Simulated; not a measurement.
The system is Mo2N.

```
Mo N
1.0
     1.44078    0.83184    5.00210
    -1.44078    0.83184    5.00210
     0.00000   -1.66367    5.00210
Mo N
2 1
Cartesian
  0.0000 0.0000 11.3614
  0.0000 0.0000 3.6449
  0.0000 0.0000 0.0000
```

The cell comes from a database or a generator and needn't be the stable form of this composition.

Base run:

* Program: an electronic-structure code
* Functional: PBEsol
* Potentials or basis: all-electron LAPW, scalar-relativistic
* Cutoff: 311 eV
* Density cutoff: 1243 eV
* Basis error allowed: 0.002 eV/atom
* k mesh: 11 × 11 × 11
* Occupations: fermi-dirac, width 0.05 eV
* Spin: no spin polarisation
* Hubbard terms: Mo d U = 2 eV

Its results: band gap on the k mesh none (metal or under the smearing width); pressure -6.9 GPa; largest force 0.233 eV/Å.

Q: After a change of settings the same cell gave: band gap on the k mesh none (metal or under the smearing width); pressure -4.7 GPa; largest force 0.258 eV/Å. Which change was it?
A. hubbard terms from Mo d U = 2 eV to Mo d U = 8 eV
B. basis error allowed from 0.002 eV/atom to 0.001 eV/atom; hubbard terms from Mo d U = 2 eV to none
C. potentials or basis from all-electron LAPW, scalar-relativistic to all-electron PAW datasets made for the crystal; hubbard terms from Mo d U = 2 eV to none
D. hubbard terms from Mo d U = 2 eV to Mo d U = 6 eV

A: D.

Caveats: U is the effective U less J, on atomic orbitals that reach past the spheres; U without spin polarisation on a metal has little footing.

Not every run made on this cell is shown here.

Timing: 9 timed runs behind this (inputs of 3 atoms) took 11 to 59 s of wall time each (median 40 s), on 2 threads of Arm Neoverse V1 or Arm Neoverse V2. For example: PBEsol single point, 40 s. Launch command: `dft run input.yaml --threads 2 --pin off --max-ram 8192MiB --backend cpu --events-out ev --progress --plain --runs-dir out`. The hosts were shared, so the times are rough. The program was a development build.
